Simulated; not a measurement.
The system is Bi2Pd (Froodite).

```
CELL_PARAMETERS angstrom
6.37000 -2.12500 0.00000
6.37000 2.12500 0.00000
-1.23385 0.00000 5.52900
ATOMIC_POSITIONS crystal
Bi 0.42400 0.42400 0.20400
Bi 0.57600 0.57600 0.79600
Bi 0.84400 0.84400 0.67900
Bi 0.15600 0.15600 0.32100
Pd 0.77400 0.77400 0.18000
Pd 0.22600 0.22600 0.82000
```

Base run:

- Program: an electronic-structure code
- Functional: r2SCAN
- Potentials or basis: built-in PAW
- Cutoff: 500 eV (not typed: the program's choice for these potentials)
- k mesh: 7 × 7 × 5
- Occupations: fermi-dirac, width 0.05 eV
- Spin: no spin polarisation

Its results: band gap on the k mesh none (metal or under the smearing width); pressure 2.3 GPa; largest force 0.387 eV/Å.

**Question.** The run is repeated on the same cell with these changes: spin from no spin polarisation to spin-orbit coupling, no magnetisation; potential files from those of the base run to others of the same set. What comes out?

**Answer.** Band gap on the k mesh none (metal or under the smearing width); pressure 3.2 GPa; largest force 0.324 eV/Å.

Caveats: the PAW data sets come from PBE, with cores solved anew for the run's functional, which leaves a small shift of forces and pressure; spin-orbit coupling is left out, which moves the levels of the heavy elements (some runs).

Wall times with 6 atoms in the input: r2SCAN band structure, 1.8 min; r2SCAN band structure with spin-orbit coupling, 17 min. They ran on 2 threads of Arm Neoverse V1. Launch command: `dft run input.yaml --threads 2 --pin off --max-ram 5632MiB --backend cpu --events-out ev --progress --plain --runs-dir out`. This isn't a like-for-like benchmark. The hosts were shared, so the times are rough. The program was a development build.
